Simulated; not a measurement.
# ZnO (zincite): N on an O site, part 2 of 2

Aim: make a N on an O site in a supercell of 48 atoms of ZnO (zincite), relax it, in the charges 0, -1, and find its formation energy, moment and surroundings.

DFT PBE, scalar-relativistic, plane waves, PAW.

## Step 8: The log goes on: N on a O site (b), charge -1, atoms relaxed at the host's cell

Output, continued:

```text
  k-point 2: bands = ["-10.9789", "-10.7689", "-10.7495", "-10.7182", "-10.5978", "-10.5589", "-10.5310", "-10.4601", "-10.4521", "-10.4321", "-10.4193", "-10.4072", "-10.3894", "-10.3740", "-10.3538", "-10.3473", "-10.3328", "-10.3062", "-10.2900", "-10.2795", "-10.2451", "-10.2304", "-10.2254", "-5.6518", "0.8215", "0.8364", "0.8620", "0.8739", "0.8847", "0.8988", "0.9079", "0.9260", "0.9426", "0.9558", "0.9721", "1.0100", "1.0401", "1.0512", "1.0670", "1.0942", "1.0993", "1.1049", "1.1263", "1.1346", "1.1745", "1.2043", "1.2146", "1.2318", "1.2509", "1.2633", "1.2743", "1.2888", "1.2986", "1.3079", "1.3329", "1.3456", "1.3557", "1.3692", "1.3911", "1.4026", "1.4098", "1.4198", "1.4353", "1.4417", "1.4484", "1.4600", "1.4731", "1.4863", "1.4937", "1.5014", "1.5068", "1.5258", "1.5375", "1.5476", "1.5687", "1.5769", "1.5969", "1.6132", "1.6239", "1.6323", "1.6500", "1.6621", "1.6911", "1.7066", "1.7277", "1.7573", "1.7613", "1.7813", "1.8095", "1.8214", "1.8564", "1.8804", "1.9016", "1.9187", "1.9538", "2.0090", "2.1484", "2.1576", "2.1702", "2.1795", "2.1894", "2.1946", "2.2124", "2.2198", "2.2338", "2.2442", "2.2552", "2.2634", "2.2705", "2.2786", "2.2891", "2.2902", "2.2999", "2.3178", "2.3215", "2.3287", "2.3406", "2.3448", "2.3533", "2.3650", "2.3725", "2.3750", "2.3890", "2.4004", "2.4067", "2.4228", "2.4325", "2.4370", "2.4486", "2.4716", "2.4858", "2.4984", "2.5208", "2.5358", "2.5457", "2.5722", "2.5854", "2.5987", "2.6112", "2.6196", "2.6399", "2.6521", "2.6856", "2.7304", "2.8237", "2.9549", "2.9599", "2.9947", "3.0560", "3.0885", "3.1109", "3.1182", "3.3165", "3.3439", "3.3762", "3.4422", "3.4805", "3.5242", "3.5308", "3.5475", "3.5984", "3.6239", "3.6697", "3.8053", "4.0694", "4.0977", "4.1208", "4.2387", "4.2683", "4.4291", "4.4462", "4.4786", "4.5251", "4.6163", "4.6373", "4.6804", "4.7092", "4.7958", "4.8774", "4.9068", "4.9255", "5.0173", "5.0586", "5.1693", "5.2012", "5.2376", "5.2807", "5.3194", "5.3391", "5.3648", "5.4303", "5.4523", "5.4709", "5.5115", "5.5683", "5.5862", "5.6299", "5.6370", "5.6762", "5.6981", "5.7031", "5.7381", "5.8115", "5.8621", "5.9226", "5.9450", "6.0000", "6.0570", "6.0975", "6.1522", "6.1645", "6.3296", "6.3970", "6.8756", "6.9894", "7.0362", "8.8627", "10.2714", "10.3288", "10.3900", "11.2073", "11.5490", "11.6426", "11.9568", "12.0346", "12.5026", "12.5484", "12.5982", "12.6149", "12.7143", "12.7880", "12.8418", "12.9895", "13.1422", "13.4033", "13.8673", "13.9624", "14.0297", "14.0791", "14.1549", "14.3582", "14.6240", "14.6887", "14.8705", "14.9351", "15.0179", "15.1018", "15.1389", "15.1519", "15.1581", "15.1823", "15.1987", "15.2221", "15.2429", "15.2586", "15.3094", "15.3482", "15.5297", "15.5798", "16.0497", "16.3154", "16.4240", "16.5001", "16.7390"]
  k-point 3: bands = ["-10.9789", "-10.7690", "-10.7495", "-10.7182", "-10.5979", "-10.5589", "-10.5308", "-10.4602", "-10.4519", "-10.4322", "-10.4192", "-10.4072", "-10.3894", "-10.3741", "-10.3536", "-10.3475", "-10.3327", "-10.3062", "-10.2902", "-10.2793", "-10.2451", "-10.2303", "-10.2255", "-5.6518", "0.8217", "0.8364", "0.8618", "0.8737", "0.8849", "0.8986", "0.9080", "0.9258", "0.9426", "0.9560", "0.9721", "1.0099", "1.0403", "1.0512", "1.0669", "1.0943", "1.0991", "1.1049", "1.1262", "1.1346", "1.1745", "1.2044", "1.2147", "1.2318", "1.2507", "1.2632", "1.2743", "1.2889", "1.2985", "1.3080", "1.3328", "1.3455", "1.3555", "1.3693", "1.3913", "1.4027", "1.4099", "1.4196", "1.4353", "1.4417", "1.4484", "1.4600", "1.4731", "1.4863", "1.4937", "1.5016", "1.5068", "1.5258", "1.5374", "1.5478", "1.5686", "1.5768", "1.5969", "1.6134", "1.6240", "1.6322", "1.6500", "1.6619", "1.6912", "1.7068", "1.7277", "1.7574", "1.7611", "1.7814", "1.8096", "1.8215", "1.8563", "1.8804", "1.9013", "1.9187", "1.9533", "2.0093", "2.1482", "2.1578", "2.1701", "2.1797", "2.1894", "2.1946", "2.2123", "2.2197", "2.2339", "2.2442", "2.2551", "2.2636", "2.2705", "2.2785", "2.2891", "2.2902", "2.2999", "2.3177", "2.3215", "2.3288", "2.3406", "2.3448", "2.3532", "2.3651", "2.3725", "2.3749", "2.3890", "2.4005", "2.4068", "2.4229", "2.4326", "2.4368", "2.4486", "2.4715", "2.4860", "2.4984", "2.5208", "2.5359", "2.5457", "2.5721", "2.5854", "2.5986", "2.6113", "2.6197", "2.6397", "2.6521", "2.6856", "2.7304", "2.8238", "2.9550", "2.9599", "2.9948", "3.0561", "3.0885", "3.1110", "3.1180", "3.3167", "3.3437", "3.3761", "3.4423", "3.4804", "3.5243", "3.5307", "3.5474", "3.5987", "3.6239", "3.6695", "3.8053", "4.0695", "4.0975", "4.1210", "4.2386", "4.2684", "4.4291", "4.4464", "4.4788", "4.5255", "4.6164", "4.6373", "4.6804", "4.7093", "4.7955", "4.8775", "4.9068", "4.9248", "5.0171", "5.0588", "5.1694", "5.2014", "5.2375", "5.2806", "5.3193", "5.3391", "5.3646", "5.4303", "5.4522", "5.4709", "5.5115", "5.5682", "5.5862", "5.6298", "5.6371", "5.6760", "5.6981", "5.7035", "5.7381", "5.8116", "5.8621", "5.9228", "5.9450", "5.9997", "6.0571", "6.0976", "6.1524", "6.1644", "6.3297", "6.3969", "6.8765", "6.9891", "7.0357", "8.8628", "10.2715", "10.3287", "10.3899", "11.2073", "11.5491", "11.6425", "11.9565", "12.0350", "12.5027", "12.5487", "12.5986", "12.6146", "12.7143", "12.7878", "12.8418", "12.9893", "13.1420", "13.4032", "13.8675", "13.9622", "14.0295", "14.0790", "14.1551", "14.3591", "14.6243", "14.6883", "14.8702", "14.9349", "15.0178", "15.1015", "15.1395", "15.1522", "15.1583", "15.1822", "15.1984", "15.2220", "15.2430", "15.2592", "15.3092", "15.3476", "15.5302", "15.5795", "16.0496", "16.3153", "16.4241", "16.4998", "16.7393"]
--- Relaxed structure (4 steps of the walk, 4 accepted, 0 SCFs on fresh bases) ---
  F+E_penalty+E_count = -93091.82597101 eV   max|allowed force component| = 1.569e-2 eV/Å
  atoms:
    - { symbol: Zn, position: [0.5053874961736744, 0.33212563868506173, 0.6603337085388461] }
    - { symbol: Zn, position: [0.8315589091591282, 0.667274128381748, 0.9981607506015876] }
    - { symbol: Zn, position: [0.16465147879530673, 0.49826011949514076, 0.8340025061130228] }
    - { symbol: Zn, position: [0.6650993064763357, 0.49371028426725216, 0.3389666686626478] }
    - { symbol: Zn, position: [0.9971042093575827, 0.3324784487146849, 0.16923455366212586] }
    - { symbol: Zn, position: [0.3355655006519326, 0.664024188390929, 0.4991926594343104] }
    - { symbol: Zn, position: [0.6657514518031304, 1.0024521403538762, 0.8307902768381172] }
    - { symbol: Zn, position: [1.0005688925134821, 0.8314687286832811, 0.6650632973874553] }
    - { symbol: Zn, position: [0.33146395909197063, 0.16597469833747297, 1.0005394909944612] }
    - { symbol: Zn, position: [0.4992538202993564, 0.833890682989758, 0.16496210846319448] }
    - { symbol: Zn, position: [0.8267791611316366, 0.17220236296157676, 0.4989809740293898] }
    - { symbol: Zn, position: [0.16703945354458366, 0.9982262669939248, 0.3327006253639304] }
    - { symbol: Zn, position: [0.8308776385758989, 0.4976851842162429, 0.6643946952978944] }
    - { symbol: Zn, position: [0.165486274797506, 0.8322167259964333, 0.9990014497728288] }
    - { symbol: Zn, position: [0.4990412925431942, 0.6666297831770638, 0.8326233050746374] }
    - { symbol: Zn, position: [0.9996951741923163, 0.6658959551151982, 0.33255909102346604] }
    - { symbol: Zn, position: [0.334712870026297, 0.49834213687231926, 0.16709006670698626] }
    - { symbol: Zn, position: [0.6673285995314809, 0.8362938747179681, 0.4989141365019687] }
    - { symbol: Zn, position: [0.9990959077202085, 0.16584615942693537, 0.8333951126840409] }
    - { symbol: Zn, position: [0.33365641261820445, 1.0015803607447646, 0.6651060067535624] }
    - { symbol: Zn, position: [0.6652670819873955, 0.3342038792265332, 1.0030542158897044] }
    - { symbol: Zn, position: [0.8316207068495833, 1.000480035816911, 0.1683650101474124] }
    - { symbol: Zn, position: [0.16945576671576384, 0.332090848704284, 0.5008210610164956] }
    - { symbol: Zn, position: [0.5057309720899291, 0.17256270140637986, 0.3393621008859294] }
    - { symbol: N, position: [0.6273904161453001, 0.2941613839306956, 0.4608594784020017] }
    - { symbol: O, position: [0.9587818331484936, 0.6255175229255695, 0.7922380676813708] }
    - { symbol: O, position: [0.29137215681200024, 0.460707708769035, 0.629130600146791] }
    - { symbol: O, position: [0.7939081800489165, 0.46247200699802915, 0.12491922255780863] }
    - { symbol: O, position: [0.12391007903764473, 0.29225725589161466, 0.9616284052367612] }
    - { symbol: O, position: [0.4588156769301341, 0.6285747351331525, 0.2902624732674354] }
    - { symbol: O, position: [0.7956947675445789, 0.9581511351070012, 0.6274760753210938] }
    - { symbol: O, position: [0.1280234699159588, 0.7907044643928538, 0.4589615570862878] }
    - { symbol: O, position: [0.4568437937444733, 0.12557326145487202, 0.7952404207702657] }
    - { symbol: O, position: [0.6254467461160869, 0.7948574491262415, 0.9574169328794883] }
    - { symbol: O, position: [0.9618017012923346, 0.12360049218117497, 0.2923895157440697] }
    - { symbol: O, position: [0.2912366010084355, 0.9579443934225421, 0.12466073712120967] }
    - { symbol: O, position: [0.6261710990641618, 0.46133051261223035, 0.797237105353832] }
    - { symbol: O, position: [0.958778406894308, 0.7930729754372963, 0.12540503336755304] }
    - { symbol: O, position: [0.29189364274398766, 0.6255464962068709, 0.9597242621243716] }
    - { symbol: O, position: [0.7944548648771953, 0.6305237564917724, 0.45974456669389574] }
    - { symbol: O, position: [0.12672964576183007, 0.45899672733512076, 0.2933192897684845] }
    - { symbol: O, position: [0.459705890263004, 0.793522903468779, 0.6256558812383598] }
    - { symbol: O, position: [0.7921328196954437, 0.1265999157593678, 0.960303935682668] }
    - { symbol: O, position: [0.1263040629162902, 0.9587144408976533, 0.7922459258145269] }
    - { symbol: O, position: [0.45710014087525097, 0.29132034376460897, 0.12443819745568968] }
    - { symbol: O, position: [0.6245432123192353, 0.957681181451246, 0.2906956863673035] }
    - { symbol: O, position: [0.9637648352944406, 0.2929607258740184, 0.6280502971866885] }
    - { symbol: O, position: [0.2909271562045979, 0.1238835490925147, 0.4579963905880278] }
```

Run time: 92 s. Hardware: 8 threads of Arm Neoverse V2, shared host; peak memory 3.2 GiB.

Relaxation path:

```csv
step,energy from step 1 (eV/cell),largest force component (eV/Å)
1,0.0000,0.7829
2,-0.0733,0.4970
3,-0.1108,0.0155
4,-0.1108,0.0157
```

Step 1 is the start. Step 4 solves the same geometry again.

Largest move: N25, 0.05 Å.

The maps below use the cell's axes, with the origin moved to put the defect at the centre.

Density in a lattice plane of the grid's cell (edges 8.43 and 8.43 Å, at 0.501 of the third edge), which holds N and O.

Ten even steps from '0' (0.03 e/Å³) to '9' (12.16 e/Å³):
```
210000000000000000000001
000000000000000000000000
000000000000000000000000
000000000000000000000000
000000001430000000001100
000000001971000000025410
000000000110000000024410
021000000000000000001100
197100000001210000000000
022000000001221000000000
000000000000110000000000
000000000000000000000000
000000000000000000000000
000000000000000000000000
000000001000000000001530
000000024300000000002850
000000025410000000000100
000000001100121000000000
420000000000295000000002
541000000000011000000003
```
Columns run along the first of these edges and rows up along the second, over one cell in 24 and 20 even steps from the bottom left corner. Atoms in the plane (fractional): N at (0.51, 0.51), O at (0.01, 0.01), O at (0.34, 0.17), O at (0.85, 0.67).

ELF in the same plane.

Ten even steps from '0' (0.01) to '9' (0.81):
```
999511100001111111001269
775200000000110000011114
111000011100110000011111
000000011111100000244321
000000011001110002699973
111111111001210003896896
122111112102232112796795
100110011237986311389972
000110001489789521124521
100111001598249722110011
111111011269989621100001
110000012225886310000000
110000011112332100011111
110000233211000000011111
100002699962000000110001
100004897895111011110001
221003896894122111111111
885111489972100110001136
899311135521000110000389
479511111011100111000499
```
Columns run along the first of these edges and rows up along the second, over one cell in 24 and 20 even steps from the bottom left corner. Atoms in the plane (fractional): N at (0.51, 0.51), O at (0.01, 0.01), O at (0.34, 0.17), O at (0.85, 0.67).

Both are smooth fields of the valence electrons: close to the nuclei they are not physical.

Maxima of ELF outside the ion cores: 0.84 in the shell around O, 0.6 Å from O; 0.84 in the shell around N, 0.7 Å from N.

## Step 9: Putting the energies together

| charge | E(defect cell) - E(host) (eV) | image and alignment correction (eV) | over the neutral state, Fermi level at the valence top (eV) | formation energy (eV) | moment over the host's (μB) | largest move (Å) | neighbours |
| --- | --- | --- | --- | --- | --- | --- | --- |
| 0 | 185.546 | 0.000 | 0.000 | 4.59 | 1.00 | 0.07 | 2 Zn at 1.95 Å, 2 Zn at 1.96 Å |
| -1 | 192.507 | 0.187 | 0.441 | 5.03 | 0.00 | 0.10 | 4 Zn at 1.93 Å |

Atoms are taken from and returned to the elements' standard states: O -564.968 eV, N -384.013 eV an atom at this level. Charged cells are corrected for image charges with the static dielectric tensor and aligned with the host's potential at far atoms (dft place-levels); the valence top of the host lies at 6.709 eV on the runs' scale, and no band-filling term is added.

| Fermi level (eV) | charge 0 | charge -1 |
| --- | --- | --- |
| 0.00 | 4.59 | 5.03 |
| 0.19 | 4.59 | 4.85 |
| 0.37 | 4.59 | 4.66 |
| 0.56 | 4.59 | 4.47 |
| 0.74 | 4.59 | 4.29 |

## Step 10: Results

This closing draws on all 2 parts.

| quantity | value |
| --- | --- |
| formation energy, neutral | 4.59 eV |
| moment, neutral | 1.00 μB |
| nearest atoms after relaxation, one image of each, neutral | 2 Zn at 1.95 Å, 2 Zn at 1.96 Å |
| level (0/-1) above the valence top | 0.44 eV |

What this shows: The neutral defect costs 4.59 eV against the elements. The neutral defect changes the cell's moment by 1.00 μB. Among the charges computed the stable one is 0 at the valence top, changing to -1 at 0.44 eV, in a gap of 0.74 eV. Levels are placed in the host's Kohn-Sham gap, which is usually too small at this level and squeezes them. With 48 host sites the defect feels its images, so energies are good to tenths of an eV at best. Other minima may exist. Where the defect's electrons or holes spill into a band, band filling in so small a cell adds more.
